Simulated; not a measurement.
Crystal: LiPb.

```
CELL_PARAMETERS angstrom
2.49350 1.43962 2.06267
-2.49350 1.43962 2.06267
0.00000 -2.87925 2.06267
ATOMIC_POSITIONS crystal
Pb 0.00000 0.00000 0.00000
Li 0.50000 0.50000 0.50000
```

```yaml
Program: an electronic-structure code
Task: relaxation of cell and atoms
Functional: PBEsol
Potentials_or_basis: all-electron LAPW, relativistic spinors
Basis_error_allowed: 0.001 eV/atom
k_mesh: 6 × 6 × 6
Occupations: fermi-dirac, width 0.05 eV
Spin: spin-orbit coupling, no magnetisation
```

At the start: volume 22.21 Å³/atom.

Q: Where does the relaxation end?

A: Over 6 steps the energy falls by 2.2 meV/atom and the volume is 21.57 Å³/atom (-2.9 %); space group Pm-3m (No. 221, to 0.05 Å).

The path:
```
step  energy change (eV)  largest force (eV/Å)  volume (Å³)
   1              0.0000                0.0000        44.43
   2             -0.0041                0.0000        42.87
   3             -0.0044                0.0000        43.13
   4             -0.0044                0.0000        43.16
   5             -0.0044                0.0000        43.14
   6             -0.0044                0.0000        43.14
```

Final structure:
```yaml
crystal:
  lattice:
    - [2.47969, 1.43165, 2.02529]
    - [-2.47969, 1.43165, 2.02529]
    - [0.00000, -2.86330, 2.02529]
  atoms:
    - { symbol: Pb, position: [0.00000, 0.00000, 0.00000] }
    - { symbol: Li, position: [0.50000, 0.50000, 0.50000] }
```

Caveat: the k mesh is thin for a metal, which can move the energy by tens of meV per atom.

Run time: the PBEsol cell relaxation with spin-orbit coupling behind this (2 atoms in its input) took 3.1 min (wall time) on one thread of Arm Neoverse V1, with a peak memory of 0.42 GiB. Command: `dft run input.yaml --threads 1 --pin off --max-ram 3072MiB --backend cpu --events-out ev --progress --plain --runs-dir out`. The host was shared, and the program was a development build.
